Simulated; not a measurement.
**B interstitial in SiGe**

Theory: DFT PBE, scalar-relativistic, plane waves, PAW. Run with 420 eV cutoff, 2×2×2 k-mesh, shifted by half a step, Gaussian smearing of 0.01 eV, collinear spin in charge 0, +2 alone.

Host crystal, relaxed:

```xyz
2
Lattice="0.0000 2.7991 2.7991 2.7991 0.0000 2.7991 2.7991 2.7991 0.0000" Properties=species:S:1:pos:R:3 pbc="T T T"
Si    0.0000    0.0000    0.0000
Ge    4.1987    4.1987    4.1987
```

Supercell of 32 atoms, rows in host cell vectors: 3 -1 -1; -1 3 -1; -1 -1 3. Atoms relax at the host's cell, keeping the symmetry that the supercell leaves at the site. The cell is small, so energies carry finite-size errors of tenths of an eV. The host's Kohn–Sham gap is 0.61 eV. Atoms are taken from and returned to the elements' standard states. Charged cells are corrected for image charges with the computed static dielectric tensor (mean 15.2) and aligned with the host's potential at far atoms (alignment terms reach 0.18 eV). No band-filling term is added, and the Fermi level counts from the host's valence band top.

Defect: B interstitial at (0.250, 0.250, 0.250) of the host cell.

Problem. What is the formation energy of the neutral defect?

Solution. 4.08 eV.

Problem. Does the neutral defect carry a moment, and how do its surroundings relax?

Solution. It changes the cell's moment by 1.00 μB. The nearest neighbours before are 4 Si at 2.42 Å, 6 Ge at 2.80 Å; after relaxation the atoms near the site are 4 Si at 2.30 Å, 6 Ge at 2.87 Å; the largest move is 0.13 Å.

Problem. Charges +3, +2, +1, 0 were computed. Which is stable where in the gap?

Solution. Among the charges computed the stable one is +1 at the valence band top, changing to 0 at 0.43 eV. In charge +3, +2 the extra carrier would gain by moving to a band edge of the host, so it isn't bound in the gap. In charge +3, +2, 0 the cell has partly filled bands: a level of the defect may be part filled, the carrier may sit in the host's bands, or levels may cross between the k points, so transitions that involve it are doubtful. Other sites of the defect weren't tried. Levels between neighbouring charges: (+3/+2) -1.20 eV, (+2/+1) -1.06 eV, (+1/0) 0.43 eV.

Cost: 8 of the runs behind this (inputs of 2 to 33 atoms) took 0.82 s to 2.2 min of wall time each (median 20 s), on 1 to 8 threads (processor not recorded). Among them: PBE single point (32 atoms), 7.3 s on 4 threads; PBE relaxation (4 runs, 33 atoms), 32 s to 2.2 min each on 4 threads. Launch command of the longest: `dft run input.yaml --threads 4 --pin off --max-ram 6144MiB --backend cpu --events-out ev --progress --plain --runs-dir out`. The times give a sense of scale, and aren't a controlled comparison. The program was a development build.
